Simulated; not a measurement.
**HgF: stress in a strained cell**

Aim: deform HgF (zz strain of -2 %) and compute stress, forces and field gradients with LAPW, PAW and all-electron datasets made for the crystal.

Method: DFT PBEsol, scalar-relativistic.

## (1) The system as given

It takes space group I4/mmm (No. 139, tetragonal). The conventional cell has a = 3.660 Å, b = 3.660 Å, c = 10.900 Å, α = 90.00°, β = 90.00°, γ = 90.00°. Hg (site symmetry 4mm) has 1 F at 2.31 Å and 1 Hg at 2.42 Å in its first shell of neighbours. Around F (site symmetry 4mm) lie 1 Hg at 2.31 Å.

Structure file:

```
CELL_PARAMETERS angstrom
-1.83000 1.83000 5.45000
1.83000 -1.83000 5.45000
1.83000 1.83000 -5.45000
ATOMIC_POSITIONS crystal
Hg 0.11100 0.11100 0.00000
Hg 0.88900 0.88900 0.00000
F 0.32300 0.32300 0.00000
F 0.67700 0.67700 0.00000
```

Atoms are numbered in the order of the input: Hg1, Hg2, F3, F4.

## (2) After the deformation

Space group I4/mmm before, I4/mmm after.

## (3) All-electron LAPW

input.yaml reads:

```yaml
crystal:
  lattice:
    - [-1.83, 1.83, 5.341]
    - [1.83, -1.83, 5.341]
    - [1.83, 1.83, -5.341]
  atoms:
    - { symbol: Hg, position: [0.111, 0.111, 0.0] }
    - { symbol: Hg, position: [0.889, 0.889, 0.0] }
    - { symbol: F, position: [0.323, 0.323, 0.0] }
    - { symbol: F, position: [0.677, 0.677, 0.0] }
kpoints:
  mp_grid: { grid: [10, 10, 10] }
  band_path:
    path:
      - [0.0, 0.0, 0.0]
      - [0.0, 0.0, 0.5]
      - [0.25, 0.25, 0.25]
      - [0.0, 0.5, 0.0]
      - [0.0, 0.0, 0.0]
      - [0.5, 0.5, -0.5]
      - [0.2793492517, 0.7206507483, -0.2793492517]
      - [-0.2793492517, 0.2793492517, 0.2793492517]
      - [0.0, 0.0, 0.0]
    npoints: 5
scf:
  occupations: { method: fermi_dirac, width: 0.02 }
hamiltonian:
  xc: pbesol
  pseudopotentials: { kind: all_electron, lapw: { basis_error: 0.001 } }
output:
  forces: true
  stress: true
  eigenvalues: true
```

Launch:

```bash
$ dft run input.yaml --threads 1 --pin off --max-ram 4096MiB --backend cpu --events-out ev --progress --plain --runs-dir out
```

What it wrote:

```text
LAPW: plane waves up to 10.139 Å⁻¹, error target 1.0e-3 eV per atom; small_component_spin mean_spin; F in spheres of 1.079 Å, 7 of its electrons in bands, Dirac shells []; Hg in spheres of 1.186 Å, 50 of its electrons in bands, Dirac shells []
Engine: dft
Pseudopotentials: kind: all_electron
Pseudopotential: Hg, LAPW, valence charge 50, Koelling and Harmon's equation, gaussian nucleus
Pseudopotential: F, LAPW, valence charge 7, Koelling and Harmon's equation, gaussian nucleus
Functional definition: PBEsol
  exchange = pbesol_x
  correlation = pbesol_c
Crystal: 4 atoms, lattice volume = 71.546 Å³
Basis set: ecut = 391.6607515394285 eV, 1273 PW (Γ), FFT grids on a1+a3, a2+a3, a3, exchange–correlation at level 2
Bands: 69, of which v1, the nominal top of the filled ones, is band 57 counted from 1 (56 counted from 0)
Symmetry: 16 space group operations
Space group: I4/mmm (ITA 139), of the structure as read, at distance tolerance 4.2e-5 Å
k-points: 102 of 1000
Non-local potential: Hg, projectors of the file, none
Non-local potential: F, projectors of the file, none
Initial density: superposition of atomic densities (chi_scale 0.1, normalization cell, long waves kept (reshape's long-wave potential 0.71 eV rms))
Initial wavefunctions: plane waves of lowest kinetic energy (no species holds an atomic orbital)
Functional: x = pbesol(κ = 0.804, μ = 0.12345679012345678), c = pbesol(β = 0.046)
iter 1 solved again at ethr=2.92e-3 eV; its pass at ethr=1.00e-1 eV (dr2=3.33e0 eV) is discarded
SCF iter   1: F=—  HF=-1072791.729274 eV  |F-HF|=—  |Δ(HF+E_count)|=         —  Δρ=5.48e-2  dr2=3.33e0  ethr=2.92e-3  ⟨swp⟩=2.0  Hψ=41010  notcnv=0
preconditioner: auto → Resta (q_TF=auto, 2.949 Å⁻¹)  ε∞=3.3  [insulator: Δε(μ)=1.182 eV  Ē_g=17.890 eV  σ=0.020 eV  W_gap=1.00  n_scr=32 (ndim 8)  ℏωp=27.1 eV  f_vac=0.293  D(μ)=0.00/eV (n_scr^D=0)  ε∞_Penn≈3.3]
iter 2 solved again at ethr=1.23e-4 eV; its pass at ethr=2.92e-3 eV (dr2=1.40e-1 eV) is discarded
SCF iter   2: F=—  HF=-1072789.845970 eV  |F-HF|=—  |Δ(HF+E_count)|=    1.88e0  Δρ=1.30e-2  dr2=1.40e-1  ethr=1.23e-4  ⟨swp⟩=2.0  Hψ=36432  notcnv=0  defer=1
SCF iter   3: F=—  HF=-1072789.551795 eV  |F-HF|=—  |Δ(HF+E_count)|=   2.94e-1  Δρ=1.77e-2  dr2=3.87e-1  ethr=1.23e-4  ⟨swp⟩=3.0  Hψ=22550  notcnv=0
SCF iter   4: F=—  HF=-1072789.452104 eV  |F-HF|=—  |Δ(HF+E_count)|=         —  Δρ=3.38e-3  dr2=1.02e-2  ethr=1.23e-4  ⟨swp⟩=3.0  Hψ=21036  notcnv=0  defer=1
the basis was enlarged: its passes take 453.6 KiB over the memory plan, 1 of 1 planned eigensolver slots
SCF iter   5: F=—  HF=-1072789.447518 eV  |F-HF|=—  |Δ(HF+E_count)|=   4.59e-3  Δρ=1.10e-3  dr2=3.71e-4  ethr=8.97e-6  ⟨swp⟩=2.0  Hψ=21216  notcnv=0
SCF iter   6: F=—  HF=-1072789.446323 eV  |F-HF|=—  |Δ(HF+E_count)|=   1.20e-3  Δρ=3.58e-4  dr2=2.03e-4  ethr=3.25e-7  ⟨swp⟩=3.0  Hψ=21728  notcnv=0
SCF iter   7: F=—  HF=-1072789.446168 eV  |F-HF|=—  |Δ(HF+E_count)|=   1.55e-4  Δρ=1.88e-4  dr2=5.13e-5  ethr=1.78e-7  ⟨swp⟩=2.0  Hψ=19993  notcnv=0
SCF iter   8: F=—  HF=-1072789.446168 eV  |F-HF|=—  |Δ(HF+E_count)|=   3.96e-7  Δρ=7.79e-5  dr2=5.19e-6  ethr=4.50e-8  ⟨swp⟩=3.0  Hψ=20285  notcnv=0
SCF iter   9: F=—  HF=-1072789.446174 eV  |F-HF|=—  |Δ(HF+E_count)|=   5.21e-6  Δρ=2.67e-5  dr2=7.88e-7  ethr=4.55e-9  ⟨swp⟩=3.0  Hψ=20642  notcnv=0
SCF iter  10: F=-1072789.446174 eV  HF=-1072789.446174 eV  |F-HF|=5.59e-9  |Δ(HF+E_count)|=   1.23e-7  Δρ=5.02e-6  dr2=2.38e-8  ethr=6.92e-10  ⟨swp⟩=3.0  Hψ=20532  notcnv=0
SCF 1 converged in 10 iterations: F = -1072789.446174 eV  dr2 = 2.38e-8
NSCF: frozen V_eff on 41 k-points
SCF converged after 10 iterations
Free energy (F): -1072789.446174 eV
Harris-Foulkes:  -1072789.446174 eV  (|F-HF|=5.59e-9)
Internal energy: -1072789.446174 eV  (E = F + TS)
E sigma→0 (E₀):  -1072789.446174 eV
Fermi energy:    10.952394 eV
--- Per-component energies (eV) ---
  E_band       = -16465.871748
  E_kinetic    = 1226426.270541
  E_xc         = -20526.185073
  E_electrostatic = -2278689.531642  (all electrons and nuclei)
  E_smearing   = -0.000000  (= −TS)
  E_closure    = 0.000000  (closes the sum)
  E_atoms      = -1072779.951569  (free atoms, spherical and without spin; not in F)
  Σ components = -1072789.446174   (vs F -1072789.446174, Δ=0.00e0)
  Basis errors (estimates in eV, not in F): energy 2.9e-4 per atom: plane waves 2.5e-4 (1.4e-4 summed), levels above the bands 0.0e0, relativity 4.2e-8, radial functions 3.3e-5, core shells 5.1e-8; eigenvalues (radial functions only) 1.4e-6; not estimated: angular momenta, meshes, grids; target (lapw.basis_error) 1.0e-3; muffin-tin radii F 1.079 Å, Hg 1.186 Å
--- Forces (eV/Å), atoms counted from 1 ---
  atom   1  Hg     0.00000000    -0.00000000     3.28840272
  atom   2  Hg     0.00000000     0.00000000    -3.28840272
  atom   3  F      0.00000000    -0.00000000    -0.73997246
  atom   4  F     -0.00000000    -0.00000000     0.73997246
  max |Σ_I F_I| component: 2.95e-17 eV/Å
--- Stress (GPa, compression-positive) ---
       -0.600410      -0.000000      -0.000000
       -0.000000      -0.600410       0.000000
       -0.000000       0.000000       8.095119
  P = ⅓ Tr σ = 2.2981 GPa (22.981 kbar)
--- Band table (eV; the first three rows and the last of 102) ---
  k-point 0: bands = ["-559.9232", "-559.9232", "-559.9232", "-559.9232", "-559.8573", "-559.8573", "-332.5366", "-332.5366", "-332.5287", "-332.5287", "-332.4863", "-332.4863", "-332.4863", "-332.4863", "-332.4795", "-332.4795", "-102.4969", "-102.4730", "-80.4524", "-80.4524", "-80.4524", "-80.4524", "-80.4241", "-80.4239", "-80.4185", "-80.4183", "-80.4106", "-80.4106", "-80.4093", "-80.4093", "-80.4092", "-80.4063", "-51.2323", "-50.8634", "-50.8597", "-50.8597", "-50.8245", "-50.8245", "-10.9363", "-10.6040", "3.1615", "4.8526", "4.8526", "5.2779", "5.5972", "5.8304", "5.8304", "5.8522", "6.1856", "6.3839", "6.5069", "6.7700", "7.7477", "8.0979", "8.0979", "8.1680", "8.1680", "13.9166", "16.2474", "19.9673", "19.9673", "22.4755", "23.1599", "23.6604", "23.6810", "23.6810", "26.7767", "29.6963", "30.2517"]
  k-point 1: bands = ["-559.9232", "-559.9232", "-559.9232", "-559.9232", "-559.8573", "-559.8573", "-332.5366", "-332.5366", "-332.5287", "-332.5287", "-332.4863", "-332.4863", "-332.4863", "-332.4863", "-332.4795", "-332.4795", "-102.4969", "-102.4730", "-80.4524", "-80.4524", "-80.4524", "-80.4524", "-80.4241", "-80.4239", "-80.4185", "-80.4183", "-80.4106", "-80.4106", "-80.4093", "-80.4093", "-80.4092", "-80.4063", "-51.2322", "-50.8634", "-50.8600", "-50.8600", "-50.8247", "-50.8247", "-10.9135", "-10.6116", "3.1783", "4.7884", "4.8268", "5.3331", "5.5278", "5.7027", "5.7038", "5.8972", "6.2331", "6.4343", "6.4675", "6.8278", "7.4267", "8.1010", "8.1683", "8.3507", "8.7517", "14.0580", "16.4085", "19.0136", "19.1049", "21.4406", "22.6946", "24.3847", "24.6388", "24.9375", "27.3663", "28.2970", "29.2476"]
  k-point 2: bands = ["-559.9232", "-559.9232", "-559.9232", "-559.9232", "-559.8573", "-559.8573", "-332.5366", "-332.5366", "-332.5287", "-332.5287", "-332.4863", "-332.4863", "-332.4863", "-332.4863", "-332.4795", "-332.4795", "-102.4969", "-102.4730", "-80.4524", "-80.4524", "-80.4524", "-80.4524", "-80.4241", "-80.4239", "-80.4185", "-80.4183", "-80.4106", "-80.4106", "-80.4093", "-80.4093", "-80.4092", "-80.4063", "-51.2320", "-50.8635", "-50.8607", "-50.8606", "-50.8253", "-50.8252", "-10.8555", "-10.6335", "3.2192", "4.6130", "4.7708", "5.4128", "5.4250", "5.4836", "5.6080", "6.0164", "6.2058", "6.4700", "6.5383", "6.8804", "7.4937", "8.0856", "8.1530", "8.7395", "9.4367", "14.4151", "16.6465", "17.5723", "18.1076", "20.2655", "20.9366", "24.4721", "26.3556", "26.6470", "27.0576", "28.3372", "28.6982"]
  k-point 101: bands = ["-559.9232", "-559.9232", "-559.9232", "-559.9232", "-559.8573", "-559.8573", "-332.5366", "-332.5366", "-332.5287", "-332.5287", "-332.4863", "-332.4863", "-332.4863", "-332.4863", "-332.4795", "-332.4795", "-102.4969", "-102.4731", "-80.4524", "-80.4524", "-80.4524", "-80.4524", "-80.4241", "-80.4239", "-80.4185", "-80.4183", "-80.4106", "-80.4106", "-80.4093", "-80.4093", "-80.4092", "-80.4063", "-51.2313", "-50.8645", "-50.8600", "-50.8600", "-50.8242", "-50.8242", "-10.9196", "-10.6151", "3.3465", "4.5489", "4.5489", "5.1932", "5.2084", "5.6898", "5.8234", "5.8991", "6.1358", "6.6159", "6.6159", "7.5995", "7.5995", "8.0443", "8.1270", "8.1270", "9.2384", "11.7123", "18.4073", "20.1279", "20.1279", "22.1388", "23.0332", "24.1198", "24.1393", "24.1393", "24.7885", "27.0052", "27.7285"]
```

It took 4.7 min on 1 thread of Arm Neoverse V1, shared host; peak memory 1.3 GiB.

In short: pressure 2.30 GPa; gap 1.60 eV, indirect from P–N to M; largest force 3.288 eV/Å.

## (4) PAW with frozen cores

input.yaml reads:

```yaml
crystal:
  lattice:
    - [-1.83, 1.83, 5.341]
    - [1.83, -1.83, 5.341]
    - [1.83, 1.83, -5.341]
  atoms:
    - { symbol: Hg, position: [0.111, 0.111, 0.0] }
    - { symbol: Hg, position: [0.889, 0.889, 0.0] }
    - { symbol: F, position: [0.323, 0.323, 0.0] }
    - { symbol: F, position: [0.677, 0.677, 0.0] }
kpoints:
  mp_grid: { grid: [10, 10, 10] }
scf:
  occupations: { method: fermi_dirac, width: 0.02 }
hamiltonian:
  xc: pbesol
  pseudopotentials: { kind: paw }
output:
  forces: true
  stress: true
  eigenvalues: true
  efg: { contact_densities: true }
```

Launch:

```bash
$ dft run input.yaml --threads 1 --pin off --max-ram 4096MiB --backend cpu --events-out ev --progress --plain --runs-dir out
```

What it wrote:

```text
basis.fft_grid_basis auto: the FFT boxes are laid along the combinations [[1, 0, 1], [0, 1, 1], [0, 0, 1]] of the cell's own vectors, 3.660, 3.660 and 5.935 Å long. The dense box has 25×25×40 points. Along the cell's own vectors, as sized, it would have 40×40×40, 2.56 times as many. Of the 16 symmetry operations that the crystal satisfies within crystal.symmetry.tolerance (time reversal apart; of a slab, those that keep its plane) the dense box along the cell's own vectors carries 16, and the one as laid loses 12 of those. basis.fft_grid_basis: typed keeps the cell's own vectors: state it where this run's energies or levels are differenced outside the engine with another run's, or held beside a run that keeps those vectors.
Hg: output.efg is read without spin–orbit coupling, which moves field gradients at and beside such atoms by some per cent and up to a factor of two; PAW files take it under magnetization.noncollinear and magnetization.spin_orbit
[... 1 set-up line as earlier in the session ...]
Pseudopotentials: kind: paw
Pseudopotential: Hg, paw, valence charge 20, recommended cutoff 420 eV (normal)
Pseudopotential: F, paw, valence charge 7, recommended cutoff 420 eV (normal)
[... 3 set-up lines as earlier in the session ...]
Crystal: 4 atoms, lattice volume = 71.546 Å³
Basis set: ecut = 420 eV, 1381 PW (Γ), FFT grids on a1+a3, a2+a3, a3, exchange–correlation on 50×50×80 points (8 copies of the dense FFT grid, shifted against one another)
Bands: 33, of which v1, the nominal top of the filled ones, is band 27 counted from 1 (26 counted from 0)
[... 2 set-up lines as earlier in the session ...]
k-points: 102 of 1000
Non-local potential: Hg, projectors of the file, l = 0: 3, l = 1: 2, l = 2: 2, l = 3: 1
Non-local potential: F, projectors of the file, l = 0: 2, l = 1: 2, l = 2: 1
PAW form: soft (Blöchl's): semilocal exchange-correlation on the pseudo side does not see the compensation charge
PAW frozen core: Hg, regenerated for the run's functional, and the local potential with it (the file was generated under x = pbe(κ = 0.804, μ = 0.2195149727645171), c = pbe(β = 0.06672455060314922))
PAW frozen core: F, regenerated for the run's functional, and the local potential with it (the file was generated under x = pbe(κ = 0.804, μ = 0.2195149727645171), c = pbe(β = 0.06672455060314922))
PAW one-centre angular grid: Hg, 590 points (default); XC on 64 Gauss nodes
PAW one-centre angular grid: F, 110 points (default); XC on 64 Gauss nodes
Initial density: superposition of atomic densities (neutral atoms: chi_scale 0, normalization atom), corrected by the library's trained network
Initial wavefunctions: pseudopotential atomic-orbital guess
[... 1 set-up line as earlier in the session ...]
SCF iter   1: F=—  HF=-28935.781028 eV  |F-HF|=—  |Δ(HF+E_count)|=         —  Δρ=1.57e-2  dr2=1.25e-1  ethr=1.77e-3  ⟨swp⟩=6.1  Hψ=13637  notcnv=0
preconditioner: auto → Resta (q_TF=auto, 2.603 Å⁻¹)  ε∞=5.1  [insulator: Δε(μ)=1.598 eV  Ē_g=13.295 eV  σ=0.020 eV  W_gap=1.00  n_scr=24 (ndim 8)  ℏωp=27.1 eV  f_vac=0.094  D(μ)=0.00/eV (n_scr^D=0)  ε∞_Penn≈5.1]
SCF iter   2: F=—  HF=-28935.752215 eV  |F-HF|=—  |Δ(HF+E_count)|=   2.88e-2  Δρ=4.18e-3  dr2=6.43e-3  ethr=2.31e-4  ⟨swp⟩=2.0  Hψ=6579  notcnv=0  defer=143
SCF iter   3: F=—  HF=-28935.750904 eV  |F-HF|=—  |Δ(HF+E_count)|=   1.31e-3  Δρ=1.28e-3  dr2=1.07e-3  ethr=1.19e-5  ⟨swp⟩=2.0  Hψ=5605  notcnv=0  defer=50
automatic band count: iteration 3 solves 32 bands in place of 33: the levels show a gap, and the empty bands left out lie too high to hold charge; the band table lists the bands solved (type scf.n_extra_bands for more)
SCF iter   4: F=—  HF=-28935.750785 eV  |F-HF|=—  |Δ(HF+E_count)|=   1.19e-4  Δρ=3.34e-4  dr2=8.75e-5  ethr=1.98e-6  ⟨swp⟩=2.3  Hψ=4960  notcnv=0  defer=50
SCF iter   5: F=—  HF=-28935.750696 eV  |F-HF|=—  |Δ(HF+E_count)|=   8.91e-5  Δρ=6.87e-5  dr2=3.21e-6  ethr=1.62e-7  ⟨swp⟩=2.3  Hψ=4685  notcnv=0  defer=50
SCF iter   6: F=—  HF=-28935.750700 eV  |F-HF|=—  |Δ(HF+E_count)|=   3.92e-6  Δρ=1.48e-5  dr2=1.33e-7  ethr=5.95e-9  ⟨swp⟩=2.0  Hψ=4902  notcnv=0  defer=50
SCF iter   7: F=-28935.750700 eV  HF=-28935.750700 eV  |F-HF|=5.91e-9  |Δ(HF+E_count)|=   2.46e-7  Δρ=2.50e-6  dr2=3.81e-9  ethr=1.85e-10  ⟨swp⟩=6.5  Hψ=12723  notcnv=0
SCF 1 converged in 7 iterations: F = -28935.750700 eV  dr2 = 3.81e-9
SCF converged after 7 iterations
Free energy (F): -28935.750700 eV
Harris-Foulkes:  -28935.750700 eV  (|F-HF|=5.91e-9)
Internal energy: -28935.750700 eV  (E = F + TS)
E sigma→0 (E₀):  -28935.750700 eV
Fermi energy:    8.875565 eV
--- Per-component energies (eV) ---
  E_band       = -957.169059
  E_kinetic    = 1617.777357
  E_local      = -6788.241189  (includes V_loc(G=0)·N_el)
  E_nonlocal   = 303.271876
  E_hartree    = 2826.545379
  E_xc         = -592.819126
  E_vxc        = -723.056559  (∫ρ·V_xc dr)
  E_paw        = -19989.255389  (= ΣΔE_a)
  E_vpaw       = -1020.017420  (= ΣTr[D̂ρ^β])
  E_aug_tail   = 0.005804  (compensation charges beyond the density's cutoff)
  E_ewald      = -6313.777601
  E_core_change = 0.742188  (= ΣΔE_core)
  E_smearing   = -0.000000  (= −TS)
  E_closure    = 0.000000  (closes the sum)
  Σ components = -28935.750700   (vs F -28935.750700, Δ=0.00e0)
--- Forces (eV/Å), atoms counted from 1 ---
  atom   1  Hg    -0.00000000    -0.00000000     3.27986334
  atom   2  Hg     0.00000000    -0.00000000    -3.27986334
  atom   3  F     -0.00000000    -0.00000000    -0.74228643
  atom   4  F      0.00000000     0.00000000     0.74228643
  max |Σ_I F_I| component: 1.11e-15 eV/Å
--- Stress (GPa, compression-positive) ---
       -0.591289      -0.000000      -0.000000
       -0.000000      -0.591289       0.000000
       -0.000000       0.000000       8.053858
  P = ⅓ Tr σ = 2.2904 GPa (22.904 kbar)
--- PAW observables at the nuclei: V_zz in 10²¹ V/m², potentials from the cell's mean, atoms counted from 1 ---
  atom   1  Hg V_zz =   -31.792776   η = 0.0000   by run symmetry: allowed
            electrostatic potential = -16790.372295 V   contact ρ = 14111616.732595 e/Å³
  atom   2  Hg V_zz =   -31.792776   η = 0.0000   by run symmetry: allowed
            electrostatic potential = -16790.372295 V   contact ρ = 14111616.732595 e/Å³
  atom   3  F  V_zz =    +5.941036   η = 0.0000   by run symmetry: allowed
            electrostatic potential = -742.076990 V   contact ρ = 3112.048730 e/Å³
  atom   4  F  V_zz =    +5.941036   η = 0.0000   by run symmetry: allowed
            electrostatic potential = -742.076990 V   contact ρ = 3112.048730 e/Å³
--- Band table (eV; the first three rows and the last of 102) ---
  k-point 0: bands = ["-104.5707", "-104.5468", "-53.3149", "-52.9459", "-52.9282", "-52.9282", "-52.8930", "-52.8930", "-13.0152", "-12.6827", "1.0811", "2.7746", "2.7746", "3.2069", "3.5262", "3.7525", "3.7525", "3.7819", "4.1154", "4.3084", "4.4278", "4.6912", "5.6714", "6.0204", "6.0204", "6.0902", "6.0902", "11.8385", "14.1709", "17.8921", "17.8921", "20.4008"]
  k-point 1: bands = ["-104.5707", "-104.5468", "-53.3148", "-52.9459", "-52.9285", "-52.9285", "-52.8932", "-52.8932", "-12.9923", "-12.6902", "1.0979", "2.7104", "2.7489", "3.2620", "3.4546", "3.6269", "3.6328", "3.8217", "4.1601", "4.3592", "4.3888", "4.7492", "5.3493", "6.0233", "6.0904", "6.2731", "6.6751", "11.9799", "14.3325", "16.9387", "17.0297", "19.3655"]
  k-point 2: bands = ["-104.5707", "-104.5468", "-53.3146", "-52.9460", "-52.9293", "-52.9291", "-52.8939", "-52.8937", "-12.9344", "-12.7122", "1.1388", "2.5352", "2.6929", "3.3374", "3.3526", "3.4124", "3.5342", "3.9431", "4.1281", "4.3934", "4.4638", "4.8024", "5.4159", "6.0080", "6.0752", "6.6618", "7.3604", "12.3367", "14.5726", "15.4974", "16.0305", "18.1899"]
  k-point 101: bands = ["-104.5707", "-104.5468", "-53.3139", "-52.9470", "-52.9286", "-52.9286", "-52.8927", "-52.8927", "-12.9984", "-12.6938", "1.2660", "2.4708", "2.4708", "3.1221", "3.1292", "3.6190", "3.7459", "3.8288", "4.0656", "4.5381", "4.5381", "5.5214", "5.5214", "5.9685", "6.0492", "6.0492", "7.1621", "9.6346", "16.3284", "18.0522", "18.0522", "20.0648"]
```

Wall time 12 s (1 thread of Arm Neoverse V1, shared host); peak memory 0.48 GiB.

Read from it: pressure 2.29 GPa; gap on the k mesh 1.60 eV; largest force 3.280 eV/Å; Vzz Hg1 -31.8 (η = 0.00), F3 5.94 (η = 0.00) (10²¹ V/m²).

[end of part 1 of 2]
